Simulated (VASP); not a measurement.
Runs of VASP 6.6.1 on Pd3F. The cell holds a slab with vacuum, 4 atoms: a = 2.788 Å, b = 2.788 Å, c = 19.387 Å, α = 90.00°, β = 90.00°, γ = 90.00°. 

```tsv
cell	further INCAR settings	gap on the mesh (eV)	largest force (eV/Å)
F over (1/6, 1/6) of the surface cell, its height relaxed	ALGO = Fast; EDIFF = 1e-06; NBANDS = 26	none	0.20
F over (1/6, 3/6) of the surface cell, its height relaxed	ALGO = Fast; EDIFF = 1e-06; NBANDS = 26	none	(a)
F over (0/6, 3/6) of the surface cell, its height relaxed	ALGO = Fast; EDIFF = 1e-07; NBANDS = 26	none	0.05
F over (2/6, 2/6) of the surface cell, its height relaxed	ALGO = Fast; EDIFF = 1e-07; NBANDS = 26	none	0.61
```

Alike in all rows: task single point; level PBE; potentials or basis VASP PAW PBE potentials, release 64 (Pd, F); no spin polarisation; k mesh 10 × 10 × 1; cutoff (eV) 520; smearing gaussian 0.1 eV.

Q: Estimate the missing entries.

A: (a) 0.18.

Caveats: an odd number of electrons without spin polarisation forces a metal; a magnetic or distorted state may lie lower.

A k mesh can miss the band edges, and the runs leave out spin-orbit coupling on Pd.

A gap of «none» marks a metal or a gap under the smearing width.

Not every run made on this cell is shown here.

Cost: 4 timed runs behind this (PBE single point; inputs of 4 atoms) took 1.8 to 2.8 min of wall time each, on one MPI rank of Intel Xeon 6975P-C (Granite Rapids). Launch command: `mpirun -np 1 vasp_std > vasp.out`. The hosts were shared with other jobs.
